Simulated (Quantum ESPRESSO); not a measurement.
**MgSc: equation of state with PBE**

Crystal: MgSc.

```xyz
2
Lattice="3.5965 0.0000 0.0000 0.0000 3.5965 0.0000 0.0000 0.0000 3.5965" Properties=species:S:1:pos:R:3 pbc="T T T"
Sc    1.7982    1.7982    1.7982
Mg    0.0000    0.0000    0.0000
```

The cell comes from a database or a generator and needn't be the stable form of this composition.

| Quantity | Value |
| --- | --- |
| Program | Quantum ESPRESSO 7.5 |
| Task | equation of state |
| Functional | PBE |
| Potentials or basis | SSSP 1.3 efficiency PBE |
| Cutoff | 816 eV |
| Density cutoff | 5987 eV |
| k mesh | 7 × 7 × 7 |
| Occupations | fermi-dirac, width 0.05 eV |
| Spin | no spin polarisation |
| Mixing beta | 0.5 |
| Most SCF iterations | 120 |
| SCF threshold | 4e-10 Ry |

- Equilibrium volume: 23.25 Å³/atom
- Bulk modulus: 50 GPa
- Pressure derivative of the bulk modulus: 3.8

Energy against volume, from the lowest point:
```
volume (Å³/atom)  energy (meV/atom)
          21.864              14.27
          22.329               6.12
          22.794               1.47
          23.259               0.00
          23.724               1.43
          24.189               5.49
          24.655              11.94
```

All runs of the series together: 67 s on 1 thread of Arm Neoverse V1, with other jobs on the host.
